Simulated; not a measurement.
**AuCu3-type LaPd3**

Method: PBE, scalar-relativistic; no spin polarisation; PAW, 420 eV, Γ-centred 8×8×8 mesh, 0.05 eV Gaussian smearing. The datasets are the program's generated set soft_2.

```
La Pd
1.0
     4.22977    0.00000    0.00000
     0.00000    4.22977    0.00000
     0.00000    0.00000    4.22977
La Pd
1 3
Cartesian
  0.0000 0.0000 0.0000
  0.0000 2.1149 2.1149
  2.1149 2.1149 0.0000
  2.1149 0.0000 2.1149
```

The start was a prototype's sites filled with these elements; the Crystallography Open Database holds the compound in this structure.

- Space group: Pm-3m (No. 221)
- Volume: 18.92 Å³/atom
- Band gap: zero (metallic)
- Density of states at the Fermi level: 0.27 states/(eV·atom)
- Bader charges: La 1.41; Pd -0.47 e
- f electrons (orthogonalised atomic orbitals): La 0.31
- Formation energy from the elements (0 K, uncorrected): -0.80 eV/atom
- Bulk modulus (Birch–Murnaghan): 109 GPa
- Pressure derivative B0′: 5.1

With 65 valence electrons in the calculation's cell and no magnetic order, the bands, two electrons each, can't all be full or empty: band theory demands a metal. (Only strong correlation, outside this picture, could make a Mott insulator of it.)

**What was measured.** A cell as deposited of cubic LaPd3 (space group Pm-3m), temperature not stated, from the Crystallography Open Database (1982), has a = 4.228 Å and 18.89 Å³/atom.

**Against experiment.** PBE gives 4.230 Å and 18.92 Å³/atom, +0.1 % in volume (+0.0 % in length) from the database's cell. Agreement this close is partly luck: the calculation is for a static lattice, the crystal has zero-point motion and thermal expansion, roughly 0.6 to 1.5 % in volume at 300 K (room temperature assumed) by Grüneisen's rule, γ·3k_BT/(B0·V0) with γ of 1 to 2.5.

No spin–orbit coupling, a notable omission for heavy elements.

Timing: 8 of the runs behind this (PBE single point; inputs of 4 atoms) took 4.8 to 35 s of wall time each (median 5.1 s), on 2 threads of Arm Neoverse N1. Launch command: `dft run input.yaml --threads 2 --pin off --max-ram 2662MiB --backend cpu --events-out ev --progress --plain --runs-dir out`. The hosts were shared, and the program was a development build.
